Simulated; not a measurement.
MoPt:

```
CELL_PARAMETERS angstrom
2.82147 0.00000 0.00000
-1.41074 2.44347 0.00000
0.00000 0.00000 4.52709
ATOMIC_POSITIONS crystal
Pt 0.33333 0.66667 0.50000
Mo 0.66667 0.33333 0.00000
```

The cell comes from a database or a generator and needn't be the stable form of this composition.

```yaml
Program: an electronic-structure code
Task: single point
Functional: PBE
Potentials_or_basis: all-electron LAPW, scalar-relativistic
Cutoff: 260 eV (chosen from the basis error)
Basis_error_allowed: 0.001 eV/atom
k_mesh: 11 × 11 × 6
Occupations: fermi-dirac, width 0.05 eV
Spin: no spin polarisation
```

On this cell: pressure -1.9 GPa; largest force under 0.003 eV/Å; band gap on the k mesh none (metal or under the smearing width).

The same run follows on a disturbed copy (atoms moved at random, drawn with an rms of 0.05 Å):

```xyz
2
Lattice="2.8215 0.0000 0.0000 -1.4107 2.4435 0.0000 0.0000 0.0000 4.5271" Properties=species:S:1:pos:R:3 pbc="T T T"
Pt    0.0150    1.6379    2.2794
Mo    1.4444    0.8088    0.0595
```

Problem. What changes?

Solution. The energy (extrapolated to zero smearing) moves by +5.4 meV/atom; pressure -1.6 GPa; largest force 0.449 eV/Å; band gap on the k mesh none (metal or under the smearing width).

Forces on the atoms (eV/Å):
```
Pt   0.093 -0.072  0.434
Mo  -0.093  0.072 -0.434
```

Stress tensor (GPa, compression positive):
```
-2.28  0.25  0.10
 0.25 -1.88 -0.08
 0.10 -0.08 -0.60
```

Of two timed runs behind this (PBE single point; inputs of 2 atoms), the shorter took 98 s of wall time and the longer 8.9 min, on one thread of Arm Neoverse N1. Launch command: `dft run input.yaml --threads 1 --pin off --max-ram 3072MiB --backend cpu --events-out ev --progress --plain --runs-dir out`. The hosts were shared, so the times are rough. The program was a development build.
